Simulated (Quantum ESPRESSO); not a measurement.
Si:

```
CELL_PARAMETERS angstrom
0.00000 2.72185 2.72185
2.72185 0.00000 2.72185
2.72185 2.72185 0.00000
ATOMIC_POSITIONS crystal
Si 0.50000 0.50000 0.50000
Si 0.75000 0.75000 0.75000
```

Program: Quantum ESPRESSO 7.5. Alike in all runs: task dielectric tensor; no spin polarisation; cell as given; smearing fermi-dirac 0.05 eV.

Task: Order these runs on this cell by their pressure, lowest first.
A. level LDA; potentials or basis GBRV 1.5 LDA; k mesh 2 × 2 × 2; cutoff (eV) 612; form of the LDA correlation PZ81; mesh quality coarse
B. level AM05; potentials or basis PseudoDojo 0.4.1 SR PBE standard; k mesh 10 × 10 × 10, shifted; cutoff (eV) 490; mesh quality not flagged
C. level LDA; potentials or basis GBRV 1.5 LDA; k mesh 4 × 4 × 4; cutoff (eV) 612; form of the LDA correlation PZ81; mesh quality coarse

Result: C (-1.6 GPa), B (0.0 GPa), A (5.2 GPa).

Caveats: some runs use coarse meshes; the potentials were made for another functional, which shifts forces and pressure (some runs); the cell is more than 3 GPa from zero pressure, which shifts response properties (some runs).

Runs at the PBE level aren't shown here.

Timing: 3 timed runs behind this (inputs of 2 atoms) took 18 s to 2.6 min of wall time each, on one thread of Arm Neoverse V1 or Intel Xeon at 2.5 GHz (Skylake/Cascade Lake). The hosts were shared, so the times are rough.
